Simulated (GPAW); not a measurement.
TiRh in GPAW: convergence with density grid spacing (A)

Input of the first run (density grid spacing (A) 0.24); the others differ in this setting and in those tied to it:

The input run.py:

```python
from ase.dft.bandgap import bandgap
from ase.io import read, write
from ase.units import GPa
from gpaw import GPAW, PW

atoms = read('POSCAR')

calc = GPAW(mode=PW(600),
            h=0.24,
            xc='LDA',
            kpts={'size': (7, 7, 6), 'gamma': True},
            occupations={'name': 'fermi-dirac', 'width': 0.05},
            nbands=26,
            convergence={'density': 1e-05, 'energy': 1e-05},
            maxiter=100,
            txt='gpaw.txt')
atoms.calc = calc
energy = atoms.get_potential_energy()
forces = atoms.get_forces()
stress = atoms.get_stress()
calc.write('gs.gpw')
write('result.traj', atoms)
print(f'Energy: {energy:.6f} eV')
print('Forces (eV/A):')
print(forces.round(4))
print('Stress (GPa):', (stress / GPa).round(3))
print('Fermi level:', round(calc.get_fermi_level(), 4), 'eV')
print(f'Gap: {bandgap(calc)[0]:.4f} eV, direct: {bandgap(calc, direct=True)[0]:.4f} eV')
```

POSCAR

```
TiRh
1.0
    2.9880000000      0.0000000000      0.0000000000
    0.0000000000      2.9880000000      0.0000000000
    0.0000000000      0.0000000000      3.3500000000
Rh Ti
1 1
Direct
    0.0000000000      0.0000000000      0.0000000000
    0.5000000000      0.5000000000      0.5000000000
```

Potentials or basis: the program's PAW data sets (release 1.2.1) made for this functional, pw.

Launch:

```bash
$ OMP_NUM_THREADS=1 python run.py
```

Hardware: 1 thread of Intel(R) Xeon(R) Platinum 8488C (Sapphire Rapids), on a shared host.

**Question.** The values tried are 0.24, 0.2, 0.17, 0.15, 0.13, 0.11, 0.09, loosest first. From which on does the energy stay within 1 meV/atom of the tightest run that finished?

**Answer.** From 0.2 on.

| density grid spacing (A) | energy less the tightest run, at zero smearing (meV/atom) | pressure (GPa) | SCF cycles | CPU time (s) | peak memory (GiB) |
| --- | --- | --- | --- | --- | --- |
| 0.24 | 2.68 | -11.67 | 11 | 10 | 0.16 |
| 0.2 | 0.00 | -11.44 | 11 | 12 | 0.16 |
| 0.17 | 0.00 | -11.45 | 11 | 16 | 0.16 |
| 0.15 | 0.00 | -11.45 | 11 | 15 | 0.17 |
| 0.13 | 0.00 | -11.45 | 11 | 27 | 0.19 |
| 0.11 | 0.00 | -11.45 | 11 | 34 | 0.22 |
| 0.09 | 0.00 | -11.45 | 11 | 68 | 0.3 |

Against the tightest run, the pressure stays within 0.1 GPa from 0.2 on. The tightest run that finished is the yardstick and may itself not be fully converged.
